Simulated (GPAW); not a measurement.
Write an ASE script for GPAW 26.7.0 that does the following.

```
Task                : relaxation of cell and atoms
Functional          : PBEsol
Potentials or basis : PAW data sets generated in the run's folder for this functional
Cutoff              : 600 eV
Basis               : pw
k mesh              : 3 × 3 × 3
Occupations         : fermi-dirac, width 0.05 eV
Spin                : no spin polarisation
Target pressure     : 2 GPa
Maxiter             : 150
Optimizer           : BFGS
Fmax                : 0.02 eV/Å
Max steps           : 60
Target pressure     : 2 GPa
Convergence         : density=1e-05 forces=0.0001
```

The system is ZnS2.

```
Zn S
1.0
     5.94543    0.00000    0.00000
     0.00000    5.94543    0.00000
     0.00000    0.00000    5.94543
Zn S
4 8
Direct
  0.00000 0.00000 0.00000
  0.00000 0.50000 0.50000
  0.50000 0.00000 0.50000
  0.50000 0.50000 0.00000
  0.39975 0.39975 0.39975
  0.60025 0.89975 0.10025
  0.10025 0.60025 0.89975
  0.89975 0.10025 0.60025
  0.60025 0.60025 0.60025
  0.39975 0.10025 0.89975
  0.89975 0.39975 0.10025
  0.10025 0.89975 0.39975
```

The cell comes from a database or a generator and needn't be the stable form of this composition.

One way to write it, as run:

run.py

```python
from ase import Atoms
from ase.filters import FrechetCellFilter
from ase.io import write
from ase.optimize import BFGS
from ase.units import GPa
from gpaw import GPAW, PW, setup_paths

setup_paths.insert(0, '.')

atoms = Atoms(['Zn', 'Zn', 'Zn', 'Zn', 'S', 'S', 'S', 'S', 'S', 'S', 'S', 'S'],
              cell=[[5.94543046, 0.0, 0.0],
                    [0.0, 5.94543046, 0.0],
                    [0.0, 0.0, 5.94543046]],
              scaled_positions=[[0.0, 0.0, 0.0],
                                [0.0, 0.5, 0.5],
                                [0.5, 0.0, 0.5],
                                [0.5, 0.5, 0.0],
                                [0.39975361, 0.39975361, 0.39975361],
                                [0.60024639, 0.89975361, 0.10024639],
                                [0.10024639, 0.60024639, 0.89975361],
                                [0.89975361, 0.10024639, 0.60024639],
                                [0.60024639, 0.60024639, 0.60024639],
                                [0.39975361, 0.10024639, 0.89975361],
                                [0.89975361, 0.39975361, 0.10024639],
                                [0.10024639, 0.89975361, 0.39975361]],
              pbc=True)

calc = GPAW(mode=PW(600),
            xc='PBEsol',
            kpts={'size': (3, 3, 3), 'gamma': True},
            occupations={'name': 'fermi-dirac', 'width': 0.05},
            nbands=76,
            convergence={'density': 1e-05, 'forces': 0.0001},
            maxiter=150,
            txt='gpaw.txt')
atoms.calc = calc
opt = BFGS(FrechetCellFilter(atoms, scalar_pressure=2 * GPa), trajectory='relax.traj', logfile='-')
done = opt.run(fmax=0.02, steps=60)
calc.write('gs.gpw')
write('result.traj', atoms)
print('Converged:', done)
print('Cell:', atoms.cell.cellpar().round(4))
print('Volume:', round(atoms.get_volume(), 4))
print(atoms.get_scaled_positions().round(5))
```

Potentials or basis: PAW data sets generated in the run's folder for this functional, pw.

Run with:

```console
$ gpaw-setup -f PBEsol S Zn
$ OMP_NUM_THREADS=1 python run.py
```

It gave:

* Relaxed volume: 16.61 Å³/atom
* Relaxed cell: a = 5.842 Å, b = 5.842 Å, c = 5.842 Å, α = 90.00°, β = 90.00°, γ = 90.00°
* Space group after relaxing (to 0.05 Å): Pa-3 (No. 205)
* Energy change on relaxing (the enthalpy is what falls): -1.6 meV/atom
* Ionic steps: 8
* Pressure after relaxing: 2.1 GPa
* Band gap on the k mesh: 1.37 eV, direct

Caveat: the real-space grid changes only in steps as the cell moves; an odd mesh through Γ misses points on the zone boundary, where band edges often lie.

Wall time 4.6 min on 1 thread of AMD EPYC 9R45 96-Core Processor (Zen 5), on a shared host, peak memory 0.39 GiB.
